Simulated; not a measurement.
An input (plane waves, PAW) for RhPb that has something wrong with it:

```yaml
crystal:
  lattice:
    - [5.75573964128, -2.886757259003e-11, 0.0]
    - [-2.877869820615, 4.984616746932, 0.0]
    - [0.0, 0.0, 4.514237309]
  atoms:
    - { symbol: Rh, position: [0.5, 0.0, 0.0] }
    - { symbol: Rh, position: [0.5, 0.5, 0.0] }
    - { symbol: Rh, position: [0.0, 0.5, 0.0] }
    - { symbol: Pb, position: [0.3333333333333, 0.6666666666667, 0.5] }
    - { symbol: Pb, position: [0.6666666666667, 0.3333333333333, 0.5] }
    - { symbol: Pb, position: [0.0, 0.0, 0.0] }
basis:
  ecutwfc: 420
  ecutrho_ratio: 4
kpoints:
  mp_grid: { grid: [6, 6, 6] }
hamiltonian:
  xc: pbe
scf:
  occupations: { method: gaussian, width: 0.05 }
  max_iter: 80
output:
  forces: true
  stress: true
total_charge: 10
```

Launched as:
```sh
dft run input.yaml --threads 4 --pin off --max-ram 7168MiB --backend cpu --events-out ev --progress --plain --runs-dir out
```

Task: What is wrong with it?

Result: A charge that the system can't hold. Against the sound input: total_charge: 10 (the cap on iterations is only a precaution).

What the program printed:

SCF trace (energy estimate counted from the last row):
```tsv
iteration	ΔE (eV)	density residual (eV)
1	-93.091	3.68e2
2	-149.363	7.36e2
3	-8.575	5.62e1
4	0.104	1.77e0
5	0.025	4.83e-1
6	-0.012	1.44e-1
7	3.8e-03	9.83e-3
8	1.6e-04	1.50e-3
9	2.6e-05	1.38e-4
10	3.0e-06	6.28e-6
11	1.0e-06	2.44e-7
12	0.000	1.20e-8
```

```
SCF 1 converged in 12 iterations: F = -55056.154479 eV  dr2 = 1.20e-8
SCF converged after 12 iterations
Free energy (F): -55056.154479 eV
E sigma→0 (E₀):  -55056.144642 eV
Entropy (-TS):   -0.019674 eV (-3.279 meV/atom)
Fermi energy:    10.773896 eV
--- Forces (eV/Å), atoms counted from 1 ---
  atom   1  Rh     0.00000000     0.00000000     0.00000000
  atom   2  Rh     0.00000000     0.00000000     0.00000000
  atom   3  Rh     0.00000000     0.00000000     0.00000000
  atom   4  Pb     0.00000000     0.00000000     0.00000000
  atom   5  Pb     0.00000000     0.00000000     0.00000000
  atom   6  Pb     0.00000000     0.00000000     0.00000000
--- Stress (GPa, compression-positive) ---
       28.285785       0.000000       0.000000
        0.000000      28.285785       0.000000
        0.000000       0.000000      40.535723
  P = ⅓ Tr σ = 32.3691 GPa (323.691 kbar)
```

The run converged all the same; its pressure of 32 GPa shows the fault against the sound run's. The net charge is balanced by a uniform background. Run time: 5.4 s on 4 threads of Arm Neoverse V2 (shared host), peak memory 0.54 GiB. The run before the change (PBE, 420 eV, 6×6×6 mesh) gave:

```tsv
run	P (GPa)	gap on the mesh (eV)	cell moment (μB)	largest force component (eV/Å)
sound	0.0	metal	–	0.000
spoiled	32.4	metal	–	0.000
```

The chain of runs began from a cell as deposited in COD, expanded in volume.
